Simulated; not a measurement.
**MnO: the effect of functional**

The system is MnO.

```
CELL_PARAMETERS angstrom
0.00000 2.25317 2.25317
2.25317 0.00000 2.25317
2.25317 2.25317 0.00000
ATOMIC_POSITIONS crystal
Mn 0.00000 0.00000 0.00000
O 0.50000 0.50000 0.50000
```

The cell is a database's computed one.

The cell isn't the ideal one: volume scaled by 1.04.

Alike in all runs:

| Property | Result |
| --- | --- |
| Program | unnamed code |
| Task | single point |
| Potentials or basis | all-electron LAPW, scalar-relativistic |
| Cutoff | 315 eV (chosen from the basis error) |
| Basis error allowed | 0.001 eV/atom |
| k mesh | 10 × 10 × 10 |
| Occupations | fermi-dirac, width 0.05 eV |
| Spin | collinear spin, ferromagnetic start |
| Starting moments | [4.0, 0.0] μB |

Q: One run gave: pressure -11.2 GPa; moment 4.82 μB. Which functional did it use?
A. r2SCAN
B. PBEsol
C. LDA

A: B.

```tsv
functional	pressure (GPa)	moment (μB)
LDA	-18.5	4.74
PBEsol	-11.2	4.82
r2SCAN	-5.9	5.00
```

Caveats: a cell with one magnetic atom can't hold antiferromagnetic order, which such compounds often take.

Wall time of the runs with 2 atoms in the input: PBEsol single point, 8 s; LDA single point, 8.2 s; r2SCAN single point, 14 s. They ran on 2 threads of Intel Xeon at 2.6 GHz (Ice Lake). This isn't a like-for-like benchmark. The hosts were shared, and the program was a development build.
